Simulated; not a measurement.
HgSe, DFT, LDA, all-electron PAW with datasets made for the crystal, scalar-relativistic, on 1 thread of Intel(R) Xeon(R) Platinum 8488C (Sapphire Rapids) (shared host).

Command: `dft run input.yaml --threads 1 --pin off --max-ram 2048MiB --backend cpu --events-out ev --progress --plain --runs-dir out`

```yaml
crystal:
  lattice:
    - [0.0, 2.225831573, 2.225831573]
    - [2.225831573, 0.0, 2.225831573]
    - [2.225831573, 2.225831573, 0.0]
  atoms:
    - { symbol: Hg, position: [0.0, 0.0, 0.0] }
    - { symbol: Se, position: [0.5, 0.5, 0.5] }
kpoints:
  mp_grid: { grid: [11, 11, 11] }
scf:
  occupations: { method: fermi_dirac, width: 0.05 }
hamiltonian:
  xc: lda
  pseudopotentials: { kind: all_electron, datasets: crystal }
output:
  forces: true
  stress: true
  eigenvalues: true
  efg: { contact_densities: true }
```

(1) How large is the problem that the program sets up?

(2) About how long does it take, and how much memory?

Answers

(1) 56 irreducible k-points, 411 plane waves at Γ, 13 bands.

(2) 8 s of wall time for 8 SCF iterations, with a peak of 0.59 GiB. Times on shared machines scatter by tens of per cent.
